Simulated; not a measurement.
Crystal: NiS.

```
CELL_PARAMETERS angstrom
3.42500 0.00000 0.00000
-1.71250 2.96614 0.00000
0.00000 0.00000 5.34000
ATOMIC_POSITIONS crystal
Ni 0.00000 0.00000 0.50000
Ni 0.00000 0.00000 0.00000
S 0.66667 0.33333 0.75000
S 0.33333 0.66667 0.25000
```

* Program: an electronic-structure code
* Task: relaxation of cell and atoms
* Functional: RPBE
* Dispersion: D4
* Potentials or basis: built-in PAW
* Cutoff: 420 eV (not typed: the program's choice for these potentials)
* k mesh: 9 × 9 × 5
* Occupations: fermi-dirac, width 0.05 eV
* Spin: collinear spin, ferromagnetic start
* Starting moments: [1.0, 1.0, 0.0, 0.0] μB

At the start: volume 13.56 Å³/atom.

Problem. How do energy, volume and symmetry change on relaxing?

Solution. It ends after 5 steps and the volume is 12.86 Å³/atom (-5.2 %); space group P6_3/mmc (No. 194, to 0.05 Å); moment 0.00 μB per cell.

The path:
| step | energy change (eV) | largest force (eV/Å) | volume (Å³) |
| --- | --- | --- | --- |
| 1 | 0.0000 | 0.0000 | 54.25 |
| 2 | -0.0572 | 0.0000 | 52.60 |
| 3 | -0.0698 | 0.0000 | 51.37 |
| 4 | -0.0698 | 0.0000 | 51.44 |
| 5 | -0.0686 | 0.0000 | 51.44 |

Final structure:
```
Ni S
1.0
     3.37132    0.00000    0.00000
    -1.68566    2.91965    0.00000
     0.00000    0.00000    5.22622
Ni S
2 2
Direct
  0.00000 0.00000 0.50000
  0.00000 0.00000 0.00000
  0.66667 0.33333 0.75000
  0.33333 0.66667 0.25000
```

Caveat: the plane-wave basis is chosen anew once the cell has moved, so the energies of steps on either side of that aren't comparable; the PAW data sets come from PBE, with cores solved anew for the run's functional, which leaves a small shift of forces and pressure; the starting moments weren't kept.

Run time: the RPBE+D4 cell relaxation behind this (4 atoms in its input) needed 18 s on 2 threads of Arm Neoverse V2, with a peak memory of 0.4 GiB. The command was `dft run input.yaml --threads 2 --pin off --max-ram 5120MiB --backend cpu --events-out ev --progress --plain --runs-dir out`. The host was shared, so the time is rough. The program was a development build.
